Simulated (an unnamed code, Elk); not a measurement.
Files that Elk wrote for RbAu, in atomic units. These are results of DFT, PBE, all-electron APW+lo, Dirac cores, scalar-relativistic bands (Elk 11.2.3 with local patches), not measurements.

```
CELL_PARAMETERS angstrom
4.09800 0.00000 0.00000
0.00000 4.09800 0.00000
0.00000 0.00000 4.09800
ATOMIC_POSITIONS crystal
Rb 0.50000 0.50000 0.50000
Au 0.00000 0.00000 0.00000
```

Structure: COD 1517938, as refined from experiment and not relaxed.

Sampling and basis: a Γ-centred 8×8×8 k mesh, Fermi–Dirac smearing of 0.0816 eV, R·Kmax = 8 on the mean sphere radius, lmax = 10, no spin polarisation; local orbitals for empty d or f shells were added to the species files; the unnamed code's LAPW agrees with Elk's plain run of this crystal within 0.15 eV in the gap (where the two part, Elk's levels and gaps are left out).

LINENGY.OUT

```
Species : 1 (Rb), atom : 1
 APW functions :
  l = 0, energy derivative = 0 :   0.1500000000    
  l = 1, energy derivative = 0 :   0.1500000000    
  l = 2, energy derivative = 0 :   0.1500000000    
  l = 3, energy derivative = 0 :   0.1500000000    
  l = 4, energy derivative = 0 :   0.1500000000    
  l = 5, energy derivative = 0 :   0.1500000000    
  l = 6, energy derivative = 0 :   0.1500000000    
  l = 7, energy derivative = 0 :   0.1500000000    
  l = 8, energy derivative = 0 :   0.1500000000    
  l = 9, energy derivative = 0 :   0.1500000000    
  l = 10, energy derivative = 0 :   0.1500000000    
 local-orbital functions :
  l.o. = 1, l = 0, energy derivative = 0 :   0.1500000000    
  l.o. = 1, l = 0, energy derivative = 1 :   0.1500000000    
  l.o. = 2, l = 1, energy derivative = 0 :   0.1500000000    
  l.o. = 2, l = 1, energy derivative = 1 :   0.1500000000    
  l.o. = 3, l = 0, energy derivative = 0 :   0.1500000000    
  l.o. = 3, l = 0, energy derivative = 0 :  -0.8665236149    
  l.o. = 4, l = 1, energy derivative = 0 :   0.1500000000    
  l.o. = 4, l = 1, energy derivative = 0 :  -0.2402695184    
  l.o. = 5, l = 2, energy derivative = 0 :   0.3000000000    
  l.o. = 5, l = 2, energy derivative = 1 :   0.3000000000    
Species : 2 (Au), atom : 1
 APW functions :
  l = 0, energy derivative = 0 :   0.1500000000    
  l = 1, energy derivative = 0 :   0.1500000000    
  l = 2, energy derivative = 0 :   0.1500000000    
  l = 3, energy derivative = 0 :   0.1500000000    
  l = 4, energy derivative = 0 :   0.1500000000    
  l = 5, energy derivative = 0 :   0.1500000000    
  l = 6, energy derivative = 0 :   0.1500000000    
  l = 7, energy derivative = 0 :   0.1500000000    
  l = 8, energy derivative = 0 :   0.1500000000    
  l = 9, energy derivative = 0 :   0.1500000000    
  l = 10, energy derivative = 0 :   0.1500000000    
 local-orbital functions :
  l.o. = 1, l = 0, energy derivative = 0 :   0.1500000000    
  l.o. = 1, l = 0, energy derivative = 1 :   0.1500000000    
  l.o. = 2, l = 1, energy derivative = 0 :   0.1500000000    
  l.o. = 2, l = 1, energy derivative = 1 :   0.1500000000    
  l.o. = 3, l = 2, energy derivative = 0 :   0.1500000000    
  l.o. = 3, l = 2, energy derivative = 1 :   0.1500000000    
  l.o. = 4, l = 3, energy derivative = 0 :   0.1500000000    
  l.o. = 4, l = 3, energy derivative = 1 :   0.1500000000    
  l.o. = 5, l = 3, energy derivative = 0 :   0.1500000000    
  l.o. = 5, l = 3, energy derivative = 0 :   -2.718869820    
  l.o. = 6, l = 1, energy derivative = 0 :   0.1500000000    
  l.o. = 6, l = 1, energy derivative = 0 :   -1.923138147    
  l.o. = 7, l = 2, energy derivative = 0 :   0.1500000000    
  l.o. = 7, l = 2, energy derivative = 0 :   0.4361324079E-01
  l.o. = 8, l = 3, energy derivative = 0 :   0.1500000000    
  l.o. = 8, l = 3, energy derivative = 1 :   0.1500000000    
  l.o. = 8, l = 3, energy derivative = 2 :   0.1500000000
```

EVALCORE.OUT

```
Species :    1 (Rb), atom :    1
 n =  1, l =  0, k =  1 :   -551.9787685    
 n =  2, l =  0, k =  1 :   -73.46725451    
 n =  2, l =  1, k =  1 :   -66.60504543    
 n =  2, l =  1, k =  2 :   -64.37121708    
 n =  3, l =  0, k =  1 :   -10.65100558    
 n =  3, l =  1, k =  1 :   -8.192724507    
 n =  3, l =  1, k =  2 :   -7.857185790    
 n =  3, l =  2, k =  2 :   -3.557404563    
 n =  3, l =  2, k =  3 :   -3.500444790    
Species :    2 (Au), atom :    1
 n =  1, l =  0, k =  1 :   -2963.873148    
 n =  2, l =  0, k =  1 :   -522.3251571    
 n =  2, l =  1, k =  1 :   -500.7883770    
 n =  2, l =  1, k =  2 :   -433.3175616    
 n =  3, l =  0, k =  1 :   -123.0837278    
 n =  3, l =  1, k =  1 :   -113.4193058    
 n =  3, l =  1, k =  2 :   -98.52880199    
 n =  3, l =  2, k =  2 :   -82.52063390    
 n =  3, l =  2, k =  3 :   -79.32087203    
 n =  4, l =  0, k =  1 :   -26.51717492    
 n =  4, l =  1, k =  1 :   -22.39737996    
 n =  4, l =  1, k =  2 :   -18.82628897    
 n =  4, l =  2, k =  2 :   -12.09566769    
 n =  4, l =  2, k =  3 :   -11.43063000    
 n =  5, l =  0, k =  1 :   -3.710146739
```

**Question.** The reference level, the valence-band top, lies at 0.11446 Ha. How far below it, in eV, is the 2p1/2 level of the first atom?

**Answer.** 1815.5 eV.

Wall time with 2 atoms in the input: unnamed code, 13 s, on one thread of Arm Neoverse V2. Time covers all that its run computed. The hosts were shared with other jobs. The unnamed code was a development build.
